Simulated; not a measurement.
## Equation of state of TaRu

```
Ta Ru
1.0
     3.18700    0.00000    0.00000
     0.00000    3.18700    0.00000
     0.00000    0.00000    3.18700
Ta Ru
1 1
Cartesian
  1.5935 1.5935 1.5935
  0.0000 0.0000 0.0000
```

The cell comes from COD entry 1537690, which wasn't checked; take it as a given geometry.

Spin polarisation is left out, and whether a magnetic state lies lower isn't shown here.

Spin–orbit coupling is left out, though it moves levels of the heavy atoms by tenths of an eV or more.

All numbers are computed: DFT, PBE, all-electron LAPW, scalar-relativistic; DFT, PBE, PAW with the program's default frozen-core files, scalar-relativistic.

For LAPW: a Γ-centred 13×13×13 k mesh, Fermi–Dirac smearing of 0.03 eV, basis error target 0.25 meV/atom, no spin polarisation. PAW takes a cutoff of 420 eV at this cell. The runs share mesh, smearing and spin set-up. Plane-wave (PAW) pressures include the program's estimate of the Pulay term.

The cell above is scaled evenly, with fractional coordinates and shape held.

```json
{"V/V(cell)": "0.9500", "V (Å³/atom)": "15.376", "P, LAPW (GPa)": "10.47", "P, PAW (GPa)": "10.40"}
{"V/V(cell)": "0.9750", "V (Å³/atom)": "15.781", "P, LAPW (GPa)": "3.22", "P, PAW (GPa)": "3.13"}
{"V/V(cell)": "1.0000", "V (Å³/atom)": "16.185", "P, LAPW (GPa)": "-3.10", "P, PAW (GPa)": "-3.21"}
{"V/V(cell)": "1.0250", "V (Å³/atom)": "16.590", "P, LAPW (GPa)": "-8.62", "P, PAW (GPa)": "-8.74"}
{"V/V(cell)": "1.0500", "V (Å³/atom)": "16.994", "P, LAPW (GPa)": "-13.44", "P, PAW (GPa)": "-13.57"}
```

What do Birch–Murnaghan fits to the pressures give?

LAPW: V0 = 15.98 Å³/atom, B0 = 250 GPa, B0′ = 4.4; PAW: V0 = 15.97 Å³/atom, B0 = 251 GPa, B0′ = 4.4.

PAW's V0 lies -0.04 % from the all-electron value and its B0 0.5 %. Symmetry fixes shape and coordinates here, so this is the relaxed modulus.

Run times: 10 timed runs behind this (inputs of 2 atoms) needed 3.5 to 45 s of wall time each (median 28 s), on one thread (processor not recorded). The program was a development build.
